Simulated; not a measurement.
# LaAs: projected density of states with PBE+D4

The system is LaAs.

```
CELL_PARAMETERS angstrom
0.00000 3.22217 3.22217
3.22217 0.00000 3.22217
3.22217 3.22217 0.00000
ATOMIC_POSITIONS crystal
La 0.50000 0.50000 0.50000
As 0.00000 0.00000 0.00000
```

The cell isn't the ideal one: cell stretched.

```yaml
Program: an electronic-structure code
Task: projected density of states
Functional: PBE
Dispersion: D4
Potentials_or_basis: all-electron LAPW, non-relativistic
Cutoff: 150 eV (chosen from the basis error)
Basis_error_allowed: 0.001 eV/atom
k_mesh: 8 × 8 × 8
Occupations: fermi-dirac, width 0.001 eV
Spin: no spin polarisation
Scf_algorithm: density_mixing
```

- Pressure: -6.0 GPa
- Band gap on the k mesh: 0.48 eV, indirect (least direct gap 0.59 eV)
- Band gap along the path: 0.48 eV, indirect (least direct gap 0.59 eV)
- Loewdin charges: La +0.62; As -0.59 e

Levels at the corners of the path, in eV from the valence-band top:
| point | band 23 | band 24 | band 25 | band 26 | band 27 | band 28 | band 29 | band 30 |
| --- | --- | --- | --- | --- | --- | --- | --- | --- |
| Γ | -8.81 | 0.00 | 0.00 | 0.00 | 0.87 | 1.08 | 1.08 | 1.08 |
| X | -8.56 | -0.76 | -0.12 | -0.12 | 0.48 | 0.97 | 1.00 | 1.02 |
| W | -8.32 | -1.16 | -0.72 | -0.72 | 0.92 | 0.92 | 1.00 | 1.00 |
| K | -8.33 | -1.14 | -0.78 | -0.62 | 0.86 | 0.96 | 0.98 | 1.02 |
| Γ | -8.81 | 0.00 | 0.00 | 0.00 | 0.87 | 1.08 | 1.08 | 1.08 |
| L | -7.90 | -2.27 | -1.16 | -1.16 | 0.90 | 0.94 | 0.94 | 1.04 |
| U | -8.33 | -1.14 | -0.78 | -0.62 | 0.86 | 0.96 | 0.98 | 1.02 |
| W | -8.32 | -1.16 | -0.72 | -0.72 | 0.92 | 0.92 | 1.00 | 1.00 |

States per cell in windows of 1 eV (zero at the valence-band top; states under -8 eV left out):
| from (eV) | total | La1 4f | As2 4p | La1 5d | La1 6s | La1 5p | As2 4s |
| --- | --- | --- | --- | --- | --- | --- | --- |
| -8.0 | 0.06 | 0.00 | 0.00 | 0.00 | 0.00 | 0.00 | 0.05 |
| -7.0 | 0.00 | 0.00 | 0.00 | 0.00 | 0.00 | 0.00 | 0.00 |
| -6.0 | 0.00 | 0.00 | 0.00 | 0.00 | 0.00 | 0.00 | 0.00 |
| -5.0 | 0.00 | 0.00 | 0.00 | 0.00 | 0.00 | 0.00 | 0.00 |
| -4.0 | 0.00 | 0.00 | 0.00 | 0.00 | 0.00 | 0.00 | 0.00 |
| -3.0 | 0.08 | 0.00 | 0.04 | 0.02 | 0.01 | 0.00 | 0.00 |
| -2.0 | 2.01 | 0.04 | 1.24 | 0.46 | 0.20 | 0.03 | 0.01 |
| -1.0 | 3.92 | 0.33 | 2.52 | 0.94 | 0.01 | 0.07 | 0.01 |
| 0.0 | 5.13 | 4.74 | 0.00 | 0.33 | 0.00 | 0.00 | 0.00 |
| 1.0 | 6.87 | 6.63 | 0.03 | 0.17 | 0.00 | 0.00 | 0.00 |
| 2.0 | 0.00 | 0.00 | 0.00 | 0.00 | 0.00 | 0.00 | 0.00 |
| 3.0 | 0.00 | 0.00 | 0.00 | 0.00 | 0.00 | 0.00 | 0.00 |
| 4.0 | 0.00 | 0.00 | 0.00 | 0.00 | 0.00 | 0.00 | 0.00 |
| 5.0 | 0.00 | 0.00 | 0.00 | 0.00 | 0.00 | 0.00 | 0.00 |

Run time: 10 s on 2 threads of Arm Neoverse V1, on a shared host, peak memory 0.29 GiB.

Caveat: relativity is left out, which matters for the heavier elements; spin-orbit coupling is left out, which moves the levels of the heavy elements.
